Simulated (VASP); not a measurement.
Set up this calculation in VASP 6.6.1, as the native input.

```yaml
Task: relaxation of cell and atoms
Functional: PBE
Dispersion: MBD
Potentials_or_basis: VASP PAW PBE potentials, release 64 (As, Ga_d)
Cutoff: 600 eV
k_mesh: 8 × 8 × 4
Occupations: fermi-dirac, width 0.05 eV
Spin: no spin polarisation
Further_INCAR_settings: ALGO = Fast; EDIFF = 1e-06; IBRION = 2; EDIFFG = -0.01; NSW = 60; ISIF = 3
```

The structure of GaAs lies in POSCAR:

```
GaAs
1.0
    3.9935904432      0.0000000000      0.0000000000
   -1.9967952216      3.4585507761      0.0000000000
    0.0000000000      0.0000000000      6.5861091900
As Ga
2 2
Direct
    0.6666666667      0.3333333333      0.8740159000
    0.3333333333      0.6666666667      0.3740159000
    0.6666666667      0.3333333333      0.4999841000
    0.3333333333      0.6666666667      0.9999841000
```

Measurements of this composition are mostly on another form, of space group No. 216.

The input as run:

INCAR

```
SYSTEM = GaAs
PREC     = Accurate       ! precision mode
ENCUT    = 600            ! plane-wave cutoff, eV
EDIFF    = 1E-6           ! SCF threshold, eV
ISMEAR   = -1             ! smearing method
SIGMA    = 0.05           ! smearing width, eV
LREAL    = .FALSE.        ! projectors in reciprocal space
LASPH    = .TRUE.         ! aspherical terms in the spheres
NELM     = 100            ! most SCF steps
ALGO     = Fast           ! electronic algorithm
ISIF     = 3              ! what is computed and relaxed
LWAVE    = .FALSE.        ! write WAVECAR
LCHARG   = .FALSE.        ! write CHGCAR
GGA      = PE             ! functional
IVDW     = 202            ! dispersion correction
IBRION   = 2              ! ionic algorithm
NSW      = 60             ! ionic steps
EDIFFG   = -0.01          ! ionic threshold
```

KPOINTS

```
Automatic mesh
0
G
  8 8 4
  0 0 0
```

Potentials or basis: VASP PAW PBE potentials, release 64 (As, Ga_d).

Launch:

```console
$ cat potpaw_PBE.64/As/POTCAR potpaw_PBE.64/Ga_d/POTCAR > POTCAR
$ mpirun -np 1 vasp_std > vasp.out
```

Results of the run:

```
Relaxed volume                         : 23.04 Å³/atom
Relaxed cell                           : a = 4.012 Å, b = 4.012 Å, c = 6.612 Å, α = 90.00°, β = 90.00°, γ = 120.00°
Space group after relaxing (to 0.05 Å) : P6_3mc (No. 186)
Energy gained by relaxing              : 0.8 meV/atom
Ionic steps                            : 3
Pressure after relaxing                : 0.0 GPa
Band gap on the k mesh                 : 0.37 eV, direct
Hirshfeld charges                      : As -0.12; Ga +0.12 e
Dispersion energy per atom             : -0.283 eV
```

Wall time 2.9 min on 1 thread of Intel(R) Xeon(R) Platinum 8488C (Sapphire Rapids) (shared host), peak memory 0.27 GiB.
